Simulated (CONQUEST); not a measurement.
## BP under changes of volume

One of the cells (11.682 Å³/atom); the others are scaled copies at fixed shape and fractional positions:

```
P B
1.0
     3.20885    0.00000    0.00000
     0.00000    3.20885    0.00000
     0.00000    0.00000    4.53800
P B
2 2
Direct
  0.00000 0.50000 0.25000
  0.50000 0.00000 0.75000
  0.00000 0.00000 0.00000
  0.50000 0.50000 0.50000
```

| Quantity | Value |
| --- | --- |
| Program | CONQUEST 1.3 |
| Functional | PBEsol |
| Potentials or basis | PseudoDojo NC PBEsol, DZP, grid of 32 × 32 × 48 points |
| k mesh | 8 × 8 × 6 |
| Occupations | fermi-dirac, width 0.05 eV |
| Spin | no spin polarisation |

| volume (Å³/atom) | energy over the lowest point (meV/atom) | pressure (GPa) | gap on the mesh (eV) |
| --- | --- | --- | --- |
| 10.981 | ? | ? | ? |
| 11.214 | 12.54 | 8.0 | 1.06 |
| 11.448 | 3.65 | 4.2 | 1.09 |
| 11.682 | 0.00 | 0.9 | 1.11 |
| 11.915 | 1.18 | -2.4 | 1.14 |
| 12.149 | 6.88 | -5.3 | 1.16 |
| 12.383 | 16.51 | -7.8 | 1.19 |

What does the run at 10.981 Å³/atom give?

Energy over the lowest point 27.20 meV/atom; pressure 12.1 GPa; gap on the mesh 1.04 eV.

Worked out: A Birch-Murnaghan fit of order 3 (a polynomial in V^(-2/3)) to the other rows has its minimum at 11.74 Å³/atom with B0 = V·E''(V) = 163 GPa and B' = 3.5. It gives 27.19 meV/atom at 10.981 Å³/atom, against the run's 27.20, and -dE/dV = 12.2 GPa, against 12.1. A straight line through the other rows of the gap, of slope 1.28 eV per unit of ln V, extrapolates to 1.03 eV, against the run's 1.04.

Energies are extrapolated to zero smearing.

Caveats: the basis of atomic orbitals isn't converged, which shifts pressures, moduli and gaps; the run breaks the cell's symmetry a little (some runs).

A mesh can miss the band edges.

Time and hardware: 7 timed runs behind this (PBEsol equation of state) took 2.5 to 3 min of wall time each (median 2.6 min), on one thread of AMD EPYC 7571. Launch command: `OMP_NUM_THREADS=1 Conquest`. The hosts were shared with other jobs, which can slow a run.
